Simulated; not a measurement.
**Two inputs for InBi**

Cell: a Materials Project structure (computed, not necessarily an observed phase), atoms as given.

```
In Bi
1.0
     4.91082    0.00000    0.00000
     0.00000    4.91082    0.00000
     0.00000    0.00000    5.22228
In Bi
2 2
Direct
  0.50000 0.50000 0.00000
  0.00000 0.00000 0.00000
  0.50000 0.00000 0.36001
  0.00000 0.50000 0.63999
```

Atoms are numbered from 1 in the order listed; like atoms form one site, named after its first atom.

Reference run. The numbers come from a DFT calculation (PBE, plane waves and PAW, scalar-relativistic, 420 eV cutoff, Γ-centred 6×6×6 k-points, Fermi–Dirac smearing 0.05 eV).

**Question.** The input is changed as follows: `scf.occupations`: {method: fermi_dirac, width: 0.05} → {method: fermi_dirac, width: 5.0}; `scf.max_iter`: not typed → 50. What happens to V_zz (10²¹ V/m²) and η?

**Answer.** 

```
site  atom  V_zz reference  η reference  V_zz changed  η changed
  In     1           -1.42         0.00          0.23       0.00
  Bi     3           -1.02         0.00          0.11       0.00
```

The largest change of V_zz is on In, from -1.42 to 0.23. V_zz changes sign on In (same axis), Bi (same axis). At these positions the changed run has forces up to 3.3 eV/Å, so its atoms aren't at their own equilibrium. Its pressure is 53 GPa, against 1 GPa in the reference run. SCF iterations: 6 and 9. The changed input holds a smearing of electronvolts, so its numbers aren't properties of the crystal.

On the reference run: The largest force is 0.3 eV/Å, so the atoms aren't at the calculated equilibrium and relaxing them would move these values. The run finds no gap above 0.1 eV (a metal, or nearly one), so the gradients can move by 10 % or more with the k-mesh. Spin–orbit coupling is left out, which by the program's warning shifts gradients at and beside heavy atoms such as Bi by some per cent, and by up to a factor of two.

Of two timed runs behind this (inputs of 4 atoms), the shorter took 6.9 s of wall time and the longer 46 s, on one thread of Intel Xeon 6975P-C (Granite Rapids). Launch command: `dft run input.yaml --threads 1 --pin off --max-ram 3072MiB --backend cpu --events-out ev --progress --plain --runs-dir out`. The hosts were shared with other jobs. The program was a development build.
